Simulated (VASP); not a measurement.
# Bi2TeSe2 (R-3m) in VASP: single point with PBE

Aim: the single point of Bi2TeSe2 with PBE.

Program: VASP 6.6.1. These are calculated values, not measurements. Logs are shortened: lines on timing, memory, paths and dates and some standing lists are left out, and cuts for length are marked.

## Step 1: The crystal as given

Symmetry: R-3m, No. 166, trigonal system. The conventional cell has a = 4.145 Å, b = 4.145 Å, c = 28.872 Å, α = 90.00°, β = 90.00°, γ = 120.00°. Bi (site symmetry 3m) has 3 Se at 2.90 Å and 3 Te at 3.04 Å as nearest neighbours. Se (site symmetry 3m) is surrounded by 3 Bi at 2.90 Å. Te (site symmetry -3m) is surrounded by 6 Bi at 3.04 Å.

## Step 2: Single point, PBE

The input, INCAR:

```
PREC = Accurate
ENCUT = 520
EDIFF = 1E-6
ISMEAR = -1
SIGMA = 0.1
LREAL = False
LASPH = True
NELM = 100
ALGO = Fast
ISIF = 2
LWAVE = False
LCHARG = False
GGA = PE
NBANDS = 32
```

The input, KPOINTS:

```
regular mesh
0
Gamma
  9 9 9
```

The input, POSCAR:

```
Bi2TeSe2
1.0
    4.1449190000      0.0000000000      0.0000000000
   -2.0724600000      3.5896110000      0.0000000000
   -2.0724600000      1.1965370000      9.6239120000
Bi Se Te
2 2 1
Direct
    0.3980600000      0.6019400000      0.1941800000
    0.6019400000      0.3980600000      0.8058200000
    0.2116000000      0.7884000000      0.6348000000
    0.7884000000      0.2116000000      0.3652000000
    0.0000000000      0.0000000000      0.0000000000
```

Potentials or basis: VASP PAW PBE potentials, release 64 (Bi_d, Se, Te).

On the command line:

```
$ cat potpaw_PBE.64/Bi_d/POTCAR potpaw_PBE.64/Se/POTCAR potpaw_PBE.64/Te/POTCAR > POTCAR
$ mpirun -np 1 vasp_std > vasp.out
```

OUTCAR:

```text
PREC = Accurate
   ENCUT = 520
   EDIFF = 1E-6
   ISMEAR = -1
   LREAL = False
   LASPH = True
   NELM = 100
   ISIF = 2
   GGA = PE

 ion  position               nearest neighbor table
   1  0.398  0.602  0.194-   4 2.90   4 2.90   4 2.90   5 3.04   5 3.04   5 3.04
   2  0.602  0.398  0.806-   3 2.90   3 2.90   3 2.90   5 3.04   5 3.04   5 3.04
   3  0.212  0.788  0.635-   2 2.90   2 2.90   2 2.90
   4  0.788  0.212  0.365-   1 2.90   1 2.90   1 2.90
   5  0.000  0.000  0.000-   2 3.04   1 3.04   2 3.04   1 3.04   2 3.04   1 3.04

  LATTYP: Found a trigonal (rhomboedric) cell.
 ALAT       =     9.9169790475
 COS(alpha) =     0.9126537234

  Lattice vectors:

 A1 = (  -2.0724600000,   1.1965370000,   9.6239120000)
 A2 = (   0.0000000000,  -2.3930740000,   9.6239120000)
 A3 = (   2.0724590000,   1.1965370000,   9.6239120000)

Analysis of symmetry for initial positions (statically):
=====================================================================
 Subroutine PRICEL returns:
 Original cell was already a primitive cell.

 Routine SETGRP: Setting up the symmetry group for a
 trigonal (rhombohedral) supercell.

 Subroutine GETGRP returns: Found 12 space group operations
 (whereof 12 operations were pure point group operations)
 out of a pool of 12 trial point group operations.

The static configuration has the point symmetry D_3d.

Analysis of symmetry for dynamics (positions and initial velocities):
=====================================================================
 Subroutine PRICEL returns:
 Original cell was already a primitive cell.

 Routine SETGRP: Setting up the symmetry group for a
 trigonal (rhombohedral) supercell.

 Subroutine GETGRP returns: Found 12 space group operations
 (whereof 12 operations were pure point group operations)
 out of a pool of 12 trial point group operations.

The dynamic configuration has the point symmetry D_3d.

 Subroutine INISYM returns: Found 12 space group operations
 (whereof 12 operations are pure point group operations),
 and found     1 'primitive' translations

----------------------------------------------------------------------------------------

                                     Primitive cell

  volume of cell :     143.1908

  direct lattice vectors                    reciprocal lattice vectors
     4.144919000  0.000000000  0.000000000     0.241259238  0.139290893  0.034635958
    -2.072460000  3.589611000  0.000000000     0.000000000  0.278581718 -0.034635950
    -2.072460000  1.196537000  9.623912000     0.000000000  0.000000000  0.103907850

  length of vectors
     4.144919000  4.144924316  9.916979047     0.280726953  0.280726598  0.103907850

  position of ions in fractional coordinates (direct lattice)
     0.398060000  0.601940000  0.194180000
     0.601940000  0.398060000  0.805820000
     0.211600000  0.788400000  0.634800000
     0.788400000  0.211600000  0.365200000
     0.000000000  0.000000000  0.000000000

  ion indices of the primitive-cell ions
   primitive index   ion index
                 1           1
                 2           2
                 3           3
                 4           4
                 5           5

----------------------------------------------------------------------------------------

 KPOINTS: regular mesh

Automatic generation of k-mesh.
 Grid dimensions read from file:
 generate k-points for:    9    9    9

 Generating k-lattice:

  Cartesian coordinates                     Fractional coordinates (reciprocal lattice)
     0.026806582  0.015476766  0.003848440     0.111111111  0.000000000  0.000000000
     0.000000000  0.030953524 -0.003848439     0.000000000  0.111111111  0.000000000
     0.000000000  0.000000000  0.011545317     0.000000000  0.000000000  0.111111111

  Length of vectors
     0.031191884  0.031191844  0.011545317

  Shift w.r.t. Gamma in fractional coordinates (k-lattice)
     0.000000000  0.000000000  0.000000000

 Subroutine IBZKPT returns following result:
 ===========================================

 Found     85 irreducible k-points:

 Following reciprocal coordinates:
            Coordinates               Weight
  0.000000  0.000000  0.000000      1.000000
  0.111111  0.000000  0.000000      6.000000
  0.222222  0.000000  0.000000      6.000000
  0.333333  0.000000  0.000000      6.000000
  0.444444  0.000000  0.000000      6.000000
  0.111111  0.111111 -0.000000      6.000000
[... 16 lines left out ...]
 -0.333333  0.333333 -0.000000      6.000000
  0.444444  0.444444 -0.000000      6.000000
 [... further k-points ...]
   k-points           NKPTS =     85   k-points in BZ     NKDIM =     85   number of bands    NBANDS=     32
   number of dos      NEDOS =    301   number of ions     NIONS =      5
   total plane-waves  NPLWV =  81920
   dimension x,y,z NGX =    32 NGY =   32 NGZ =   80
   dimension x,y,z NGXF=    64 NGYF=   64 NGZF=  160
   ions per type =               2   2   1
   NGX,Y,Z   is equivalent  to a cutoff of  12.83, 12.83, 13.41 a.u.
   NGXF,Y,Z  is equivalent  to a cutoff of  25.67, 25.67, 26.82 a.u.
 SYSTEM =  unknown system
   PREC   = accura    normal or accurate (medium, high low for compatibility)
   ISTART =      0    job   : 0-new  1-cont  2-samecut
   ICHARG =      2    charge: 1-file 2-atom 10-const
   ISPIN  =      1    spin polarized calculation?
   LNONCOLLINEAR =      F non collinear calculations
   LSORBIT =      F    spin-orbit coupling
   LASPH  =      T    aspherical Exc in radial PAW
   ENCUT  =  520.0 eV  38.22 Ry    6.18 a.u.   7.71  7.71 18.44*2*pi/ulx,y,z
   NELM   =    100;   NELMIN=  2; NELMDL= -5     # of ELM steps
   EDIFF  = 0.1E-05   stopping-criterion for ELM
   LREAL  =      F    real-space projection
   EDIFFG = 0.1E-04   stopping-criterion for IOM
   NSW    =      0    number of steps for IOM
   IBRION =     -1    ionic relax: 0-MD 1-quasi-New 2-CG
   NFREE  =      0    steps in history (QN), initial steepest desc. (CG)
   ISIF   =      2    stress and relaxation
   ISYM   =      2    0-nonsym 1-usesym 2-fastsym
   POTIM  = 0.5000    time-step for ionic-motion
   TEBEG  =    0.0;   TEEND  =   0.0 temperature during run
   PSTRESS=    0.0 pullay stress
   NELECT =      48.0000    total number of electrons
   NUPDOWN=      -1.0000    fix difference up-down
   EMIN   =  10.00;   EMAX   =-10.00  energy-range for DOS
   EFERMI =   0.00;   METHOD = LEGACY
   ISMEAR =    -1;   SIGMA  =   0.10  broadening in eV -4-tet -1-fermi 0-gaus
   EFERMI_NEDOS =   21; number of points for ismear=-14 and -15
   IALGO  =     68    algorithm
   IMIX   =      4    mixing-type and parameters
     AMIX     =   0.40;   BMIX     =  1.00
     AMIX_MAG =   1.60;   BMIX_MAG =  1.00
  volume/ion in A,a.u.               =      28.64       193.26
  Fermi-wavevector in a.u.,A,eV,Ry     =   1.137235  2.149063 17.596462  1.293303
  Thomas-Fermi vector in A             =   2.273940
   LORBIT       =      0    0 simple, 1 ext, 2 COOP (PROOUT), +10 PAW based schemes
   GGA     = PE    functional components
   LHFCALC =     F    Hartree Fock is set to
   AEXX    =    0.0000 exact exchange contribution
   IVDW    =     0    specifies the selected vdW correction
   LEPSILON=     F    determine dielectric tensor
   LRPA    =     F    only Hartree local field effects (RPA)
 non-spin polarized calculation
 RMM-DIIS sequential band-by-band and
  energy-cutoff  :      520.00
  volume of cell :      143.19
 maximum number of plane-waves:      3905
   NGX = 15   NGY = 15   NGZ = 37

 number of electron      48.0000003 magnetization

 Free energy of the ion-electron system (eV)
  ---------------------------------------------------
  ext. energy  EPLUGINS =         0.00000000
  ---------------------------------------------------
  free energy    TOTEN  =       -18.83387987 eV

  energy without entropy =      -18.83190805  energy(sigma->0) =      -18.83289396

 E-fermi :   6.2083     XC(G=0):  -9.6544

 val. band max:        5.9387523610   @ k =   0.0000   0.0000   0.0000
 cond. band min:       6.4135377542   @ k =   0.0000   0.0000   0.0000
 fundamental gap:      0.4747853932
 Fermi energy:         6.2083295692

 k-point     1 :       0.0000    0.0000    0.0000
  band No.  band energies     occupation
      1     -17.2127      2.00000
      2     -17.2127      2.00000
      3     -17.2077      2.00000
      4     -17.2077      2.00000
      5     -17.1993      2.00000
      6     -17.1962      2.00000
[... 24 lines left out ...]
     31      11.2908      0.00000
     32      12.0760      0.00000

 k-point     2 :       0.1111    0.0000    0.0000
  band No.  band energies     occupation
      1     -17.2150      2.00000
      2     -17.2103      2.00000
      3     -17.2095      2.00000
      4     -17.2053      2.00000
      5     -17.1976      2.00000
      6     -17.1951      2.00000
[... 24 lines left out ...]
     31      10.8561      0.00000
     32      11.4285      0.00000

 k-point     3 :       0.2222    0.0000    0.0000
  band No.  band energies     occupation
      1     -17.2217      2.00000
      2     -17.2149      2.00000
      3     -17.2059      2.00000
      4     -17.2006      2.00000
      5     -17.1981      2.00000
      6     -17.1922      2.00000
[... 24 lines left out ...]
     31      10.2266      0.00000
     32      11.7800      0.00000

 k-point     4 :       0.3333    0.0000    0.0000
  band No.  band energies     occupation
      1     -17.2302      2.00000
      2     -17.2216      2.00000
      3     -17.2046      2.00000
      4     -17.2012      2.00000
      5     -17.1972      2.00000
      6     -17.1948      2.00000
[... 24 lines left out ...]
     31      10.9157      0.00000
     32      12.0593      0.00000

 k-point     5 :       0.4444    0.0000    0.0000
  band No.  band energies     occupation
      1     -17.2360      2.00000
      2     -17.2262      2.00000
      3     -17.2050      2.00000
      4     -17.2033      2.00000
      5     -17.1968      2.00000
      6     -17.1960      2.00000
[... 584 lines left out ...]
     31      11.1994      0.00000
     32      12.5035      0.00000

 k-point    22 :      -0.4444    0.3333    0.0000
  band No.  band energies     occupation
      1     -17.2314      2.00000
      2     -17.2226      2.00000
      3     -17.2066      2.00000
      4     -17.2005      2.00000
      5     -17.1986      2.00000
      6     -17.1945      2.00000
[... 24 lines left out ...]
     31      11.0024      0.00000
     32      12.4029      0.00000

 k-point    23 :      -0.3333    0.3333   -0.0000
  band No.  band energies     occupation
      1     -17.2302      2.00000
      2     -17.2217      2.00000
      3     -17.2046      2.00000
      4     -17.2013      2.00000
      5     -17.1971      2.00000
      6     -17.1949      2.00000
[... 24 lines left out ...]
     31      10.5634      0.00000
     32      12.3312      0.00000

 k-point    24 :       0.4444    0.4444   -0.0000
  band No.  band energies     occupation
      1     -17.2341      2.00000
      2     -17.2245      2.00000
      3     -17.2072      2.00000
      4     -17.2014      2.00000
      5     -17.1981      2.00000
      6     -17.1953      2.00000
[... 24 lines left out ...]
     31      11.6868      0.00000
     32      12.5875      0.00000

 [... further k-points ...]
[... 5 lines left out ...]
  --------------------------------------------------------------------------------------
  -------------------------------------------------------------------------------------
  Total        6.0345888      6.0346084      6.4080182     -0.0000008     -0.0000000     -0.0000002
  in kB       67.5216712     67.5218912     71.7000140     -0.0000094     -0.0000000     -0.0000025
  external PRESSURE =      68.9145255 kB  Pullay stress =       0.0000000 kB

 VOLUME and BASIS-vectors are now :
 -----------------------------------------------------------------------------
  energy-cutoff  :      520.00
  volume of cell :      143.19
      direct lattice vectors                 reciprocal lattice vectors
     4.144919000  0.000000000  0.000000000     0.241259238  0.139290893  0.034635958
    -2.072460000  3.589611000  0.000000000     0.000000000  0.278581718 -0.034635950
    -2.072460000  1.196537000  9.623912000     0.000000000  0.000000000  0.103907850

 POSITION                                       TOTAL-FORCE (eV/Angst)
 -----------------------------------------------------------------------------------
     -0.00000      2.39307      1.86877        -0.000000     -0.000000      1.914008
     -0.00000      2.39307      7.75514         0.000000      0.000000     -1.914008
     -2.07246      3.58961      6.10926        -0.000000     -0.000000      0.284142
      2.07246      1.19654      3.51465         0.000000      0.000000     -0.284142
      0.00000      0.00000      0.00000         0.000000     -0.000000      0.000000
 -----------------------------------------------------------------------------------
    total drift:                                0.000000      0.000000      0.000000

  FREE ENERGIE OF THE ION-ELECTRON SYSTEM (eV)
  ---------------------------------------------------
  free  energy   TOTEN  =       -18.8338798687 eV

  energy  without entropy=      -18.8319080537  energy(sigma->0) =      -18.83289396
```

It took 4 min on 1 thread of Intel Xeon 6975P-C (Granite Rapids), shared host; peak memory 0.53 GiB.

Results:

```
Free energy            : -18.8339 eV
Pressure               : 6.9 GPa
Largest force          : 1.914 eV/Å
Band gap on the k mesh : 0.47 eV, direct
```

Forces on the atoms (eV/Å):
```
Bi   0.000  0.000  1.914
Bi   0.000  0.000 -1.914
Se   0.000  0.000  0.284
Se   0.000  0.000 -0.284
Te   0.000  0.000  0.000
```

Caveat: spin-orbit coupling is left out, which as a rule narrows the gap of such compounds by several tenths of an eV; an odd mesh through Γ misses points on the zone boundary, where band edges often lie; forces of over 1 eV/Å show positions far from the minimum, so gaps and moduli don't describe the material at rest.
